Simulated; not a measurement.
Crystal: Te2Au.

```xyz
3
Lattice="3.5974 -2.2073 0.0000 3.5974 2.2073 0.0000 -0.0034 0.0000 5.0703" Properties=species:S:1:pos:R:3 pbc="T T T"
Au    0.0000    0.0000    0.0000
Te    2.2326    0.0000    3.6084
Te    4.9587    0.0000    1.4619
```

* Program: an electronic-structure code
* Task: relaxation of cell and atoms
* Functional: revPBE
* Dispersion: D3(BJ)
* Potentials or basis: built-in PAW
* Cutoff: 420 eV (not typed: the program's choice for these potentials)
* k mesh: 7 × 7 × 5
* Occupations: fermi-dirac, width 0.05 eV
* Spin: no spin polarisation

At the start: volume 26.84 Å³/atom.

Question: Where does the relaxation end?

Answer: It ends after 9 steps and the volume is 24.98 Å³/atom (-6.9 %); space group C2/m (No. 12, to 0.05 Å).

Step by step:
| step | energy change (eV) | largest force (eV/Å) | volume (Å³) |
| --- | --- | --- | --- |
| 1 | 0.0000 | 0.3318 | 80.52 |
| 2 | -0.0341 | 0.8318 | 72.73 |
| 3 | -0.1277 | 0.2993 | 74.75 |
| 4 | -0.1387 | 0.0983 | 76.25 |
| 5 | -0.1460 | 0.0121 | 75.08 |
| 6 | -0.1464 | 0.0147 | 74.94 |
| 7 | -0.1464 | 0.0081 | 74.95 |
| 8 | -0.1465 | 0.0064 | 74.94 |
| 9 | -0.1453 | 0.0061 | 74.94 |

Final structure:
```cif
data_structure
_symmetry_space_group_name_H-M 'P 1'
_symmetry_Int_Tables_number 1
_cell_length_a 4.1345
_cell_length_b 4.1345
_cell_length_c 5.0742
_cell_angle_alpha 89.616
_cell_angle_beta 89.616
_cell_angle_gamma 59.765
_cell_volume 74.94
loop_
_atom_site_label
_atom_site_type_symbol
_atom_site_fract_x
_atom_site_fract_y
_atom_site_fract_z
_atom_site_occupancy
Au1 Au 0.00000 0.00000 0.00000 1
Te1 Te 0.32752 0.32752 0.70529 1
Te2 Te 0.67248 0.67248 0.29471 1
```

Caveat: the plane-wave basis is chosen anew once the cell has moved, so the energies of steps on either side of that aren't comparable; pairwise dispersion overbinds metals, which lowers pressure and volume; the PAW data sets come from PBE, with cores solved anew for the run's functional, which leaves a small shift of forces and pressure.

Cost: the revPBE+D3(BJ) cell relaxation behind this (3 atoms in its input) needed 27 s (wall time) on 2 threads of Intel Xeon Platinum 8488C (Sapphire Rapids), with a peak memory of 0.53 GiB. Launch command: `dft run input.yaml --threads 2 --pin off --max-ram 5632MiB --backend cpu --events-out ev --progress --plain --runs-dir out`. The host was shared, and the program was a development build.
